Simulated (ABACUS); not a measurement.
## MnAu under changes of volume

One of the cells (16.503 Å³/atom); the others are scaled copies at fixed shape and fractional positions:

```
Au Mn
1.0
     3.20776    0.00000    0.00000
     0.00000    3.20776    0.00000
     0.00000    0.00000    3.20776
Au Mn
1 1
Direct
  0.00000 0.00000 0.00000
  0.50000 0.50000 0.50000
```

The cell comes from a database or a generator and needn't be the stable form of this composition.

```yaml
Program: ABACUS 3.10.1
Functional: PBE
Potentials_or_basis: PseudoDojo NC SR 0.4.1 PBE standard
Cutoff: 1361 eV
Density_cutoff: 5442 eV
Basis: TZDP LCAO (the cutoffs set its grid)
k_mesh: 8 × 8 × 8
Occupations: fermi-dirac, width 0.05 eV
Spin: collinear spin, ferromagnetic start
Starting_moments: "[0.0, 4.0] μB"
```

```csv
volume (Å³/atom),energy over the lowest point (meV/atom),pressure (GPa),moment (μB per cell)
15.513,?,?,?
15.843,17.71,6.6,4.01
16.173,6.90,4.0,4.07
16.503,1.08,1.7,4.12
16.834,0.00,-0.5,4.17
17.164,2.95,-2.5,4.21
17.494,9.92,-4.3,4.24
```

Task: What does the run at 15.513 Å³/atom give?

Result: Energy over the lowest point 34.06 meV/atom; pressure 9.6 GPa; moment 3.95 μB per cell.

Worked out: A Birch-Murnaghan fit of order 3 (a polynomial in V^(-2/3)) to the other rows has its minimum at 16.76 Å³/atom with B0 = V·E''(V) = 106 GPa and B' = 3.5. It gives 34.02 meV/atom at 15.513 Å³/atom, against the run's 34.06, and -dE/dV = 9.3 GPa, against 9.6. A parabola through the other rows of the moment, of slope 0.212 μB per Å³/atom there, extrapolates to 3.94 μB, against the run's 3.95.

Energies are extrapolated to zero smearing.

Caveats: the atomic orbitals were generated for these runs and aren't a published set; the basis of atomic orbitals isn't converged, which shifts pressures, moduli and gaps.

Run times: 7 timed runs behind this (PBE equation of state; inputs of 2 atoms) took 16 to 19 s of wall time each (median 17 s), on 4 MPI ranks of AMD EPYC 9B14 (Zen 4). Launch command: `OMP_NUM_THREADS=1 mpirun -np 4 abacus > log`. The hosts were shared with other jobs, which can slow a run.
